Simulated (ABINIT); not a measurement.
The system is AlAs.

```xyz
2
Lattice="0.0000 2.8304 2.8304 2.8304 0.0000 2.8304 2.8304 2.8304 0.0000" Properties=species:S:1:pos:R:3 pbc="T T T"
As    4.2456    4.2456    4.2456
Al    0.0000    0.0000    0.0000
```

Base run:

- Program: ABINIT 10.8.3 (patched build)
- Functional: LDA-Teter
- Potentials or basis: JTH PAW LDA v2.0
- Cutoff: 544 eV
- k mesh: 8 × 8 × 8
- Occupations: fermi-dirac, width 0.05 eV
- Spin: no spin polarisation

Its results: band gap on the k mesh 1.35 eV, indirect (least direct gap 1.84 eV); pressure -1.2 GPa.

Q: The run is repeated on the same cell with these changes: functional from LDA-Teter to BLYP; potentials or basis from JTH PAW LDA v2.0 to JTH PAW PBE v2.0 sp; valence electrons from 18 to 8. What comes out?

A: Band gap on the k mesh 1.70 eV, indirect (least direct gap 2.09 eV); pressure 5.1 GPa.

Caveats: the PAW data sets were made with another functional, which shifts forces and pressure a little (some runs); this set keeps more shells in the core, which shifts pressures and gaps (some runs).

Wall-clock times with 2 atoms in the input: BLYP band structure, 34 s; LDA-Teter band structure, 57 s. They ran on one thread of Intel Xeon Platinum 8259CL (Skylake/Cascade Lake). Launch command: `abinit run.abi > log 2>&1`. Each time covers all that its run computed. The hosts were shared, so the times are rough.
